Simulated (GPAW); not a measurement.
Crystal: CsAu.

```
Au Cs
1.0
     4.25800    0.00000    0.00000
     0.00000    4.25800    0.00000
     0.00000    0.00000    4.25800
Au Cs
1 1
Direct
  0.00000 0.00000 0.00000
  0.50000 0.50000 0.50000
```

Program: GPAW 26.7.0. Alike in all runs: no spin polarisation; cell as given; smearing fermi-dirac 0.05 eV.

Q: Order these runs on this cell by their band gap on the k mesh, lowest first.
A. level LDA; potentials or basis the program's PAW data sets (release 1.2.1) made for this functional, pw; k mesh 6 × 6 × 6; cutoff (eV) 600; maxiter 150; band path GXMGRX,MR; band points 100
B. level PBEsol+U; potentials or basis PAW data sets generated in the run's folder for this functional, pw; U Au d U = 2 eV; k mesh 6 × 6 × 6; cutoff (eV) 600; maxiter 150; band path GXMGRX,MR; band points 100
C. level PBEsol+U; potentials or basis PAW data sets generated in the run's folder for this functional, pw; U Au d U = 4 eV; k mesh 6 × 6 × 6; cutoff (eV) 600; maxiter 150; band path GXMGRX,MR; band points 100
D. level HSE06; potentials or basis GPAW PAW data sets (gpaw-data 1.2.1), pw; k mesh 4 × 4 × 4; cutoff (eV) 450; maxiter 60; ranks 8; symmetry point_group=False
E. level PBEsol+U; potentials or basis PAW data sets generated in the run's folder for this functional, pw; U Au d U = 8 eV; k mesh 6 × 6 × 6; cutoff (eV) 600; maxiter 150; band path GXMGRX,MR; band points 100

A: E (0.22 eV), C (0.51 eV), B (0.67 eV), A (0.83 eV), D (1.10 eV).

Caveats: spin-orbit coupling is left out, which moves the levels of the heavy elements; the U is typed as a test and isn't derived for this compound (some runs); exact exchange converges slowly with the k mesh, and this mesh is small (some runs).

A k mesh can miss the band edges.

Not every run made on this cell is shown here.

Wall times with 2 atoms in the input: PBEsol+U band structure (3 runs), 90 to 95 s each on one thread of Arm Neoverse V1; LDA band structure, 2.4 min on one thread of Intel Xeon at 2.5 GHz (Skylake/Cascade Lake); HSE06 single point, 23 min on 8 MPI ranks of Intel Xeon 6975P-C (Granite Rapids). This isn't a like-for-like benchmark. The hosts were shared with other jobs.
